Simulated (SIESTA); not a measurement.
The system is Li3TaO4.

```
CELL_PARAMETERS angstrom
-2.06480 2.06480 4.35898
2.06480 -2.06480 4.35898
2.06480 2.06480 -4.35898
ATOMIC_POSITIONS crystal
Ta 0.00000 0.00000 0.00000
O 0.22214 0.22214 0.00000
O 0.50000 0.00000 0.50000
O 0.77786 0.77786 0.00000
O 0.00000 0.50000 0.50000
Li 0.75000 0.25000 0.50000
Li 0.25000 0.75000 0.50000
Li 0.50000 0.50000 0.00000
```

The cell comes from a database or a generator and needn't be the stable form of this composition.

| Property | Result |
| --- | --- |
| Program | SIESTA 5.4.2 |
| Task | single point |
| Functional | PBEsol |
| Potentials or basis | PseudoDojo 0.4 standard (PBEsol files) |
| Basis | DZP (energy shift 0.003 Ry; two zetas on semicore shells) |
| Grid cutoff | 800 Ry |
| Energy shift | 0.003 Ry |
| k mesh | 9 × 9 × 9 |
| Occupations | fermi-dirac, width 0.05 eV |
| Spin | no spin polarisation |

On this cell: pressure -3.2 GPa; largest force 0.008 eV/Å; band gap on the k mesh 1.33 eV, indirect (least direct gap 1.36 eV).

The same run follows on a disturbed copy (atoms moved at random, drawn with an rms of 0.05 Å):

```
Ta O Li
1.0
    -2.06480    2.06480    4.35898
     2.06480   -2.06480    4.35898
     2.06480    2.06480   -4.35898
Ta O Li
1 4 3
Direct
  0.99207 0.99252 0.99073
  0.22333 0.21763 0.99562
  0.50087 0.98641 0.50625
  0.77688 0.77642 0.99984
  0.00121 0.50901 0.50819
  0.75455 0.26029 0.51482
  0.26198 0.75642 0.50797
  0.48945 0.50556 0.99665
```

What does the disturbed cell give?

The energy moves by +9.0 meV/atom; pressure -3.0 GPa; largest force 0.770 eV/Å; band gap on the k mesh 1.33 eV, indirect (least direct gap 1.42 eV).

Forces in eV/Å, atoms in the order of the input:
```
Ta   0.107 -0.006  0.746
O    0.285  0.125 -0.515
O    0.247 -0.553  0.475
O    0.105  0.192 -0.198
O   -0.458  0.129 -0.177
Li  -0.164 -0.039 -0.044
Li   0.008 -0.083 -0.267
Li  -0.131  0.236 -0.021
```

Stress tensor (GPa, compression positive):
```
-2.73 -0.11  0.33
-0.11 -1.84 -0.06
 0.33 -0.06 -4.40
```

Caveats: short orbitals over semicore shells can move pressures by several GPa; spin-orbit coupling is left out, which moves the levels of the heavy elements; an odd mesh through Γ misses points on the zone boundary, where band edges often lie; the basis of atomic orbitals isn't converged, which shifts pressures, moduli and gaps.

Time and hardware: of two timed runs behind this (PBEsol single point; inputs of 8 atoms), the shorter took 3 min of wall time and the longer 3.1 min, on one thread of Intel Xeon 6975P-C (Granite Rapids). Launch command: `siesta < Li3TaO4.fdf > Li3TaO4.out 2>&1`. The hosts were shared with other jobs.
